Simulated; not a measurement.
The system is Ti3Nb.

```
CELL_PARAMETERS angstrom
9.04699 0.00000 0.00000
0.00000 1.60600 2.41040
0.00000 -1.60600 2.41040
ATOMIC_POSITIONS crystal
Nb 0.50000 0.23464 0.23464
Ti 0.75155 0.79134 0.79134
Ti 0.24845 0.79134 0.79134
Ti 0.00000 0.18267 0.18267
```

The cell comes from a database or a generator and needn't be the stable form of this composition.

Base run:

| Property | Result |
| --- | --- |
| Program | unnamed code |
| Functional | r2SCAN |
| Potentials or basis | all-electron LAPW, scalar-relativistic |
| Cutoff | 215 eV |
| Density cutoff | 861 eV |
| Basis error allowed | 0.002 eV/atom |
| k mesh | 3 × 10 × 10 |
| Occupations | fermi-dirac, width 0.05 eV |
| Spin | no spin polarisation |

Its results: pressure -0.6 GPa; largest force 0.044 eV/Å.

Question: The run is repeated on the same cell with these changes: functional from r2SCAN to LDA. What comes out?

Answer: Pressure -8.9 GPa; largest force 0.097 eV/Å.

Not every run made on this cell is shown here.

Wall times with 4 atoms in the input: LDA band structure, 18 s; r2SCAN band structure, 19 s. They ran on 2 threads of AMD EPYC 9R45 (Zen 5). This isn't a like-for-like benchmark. The hosts were shared, and the program was a development build.
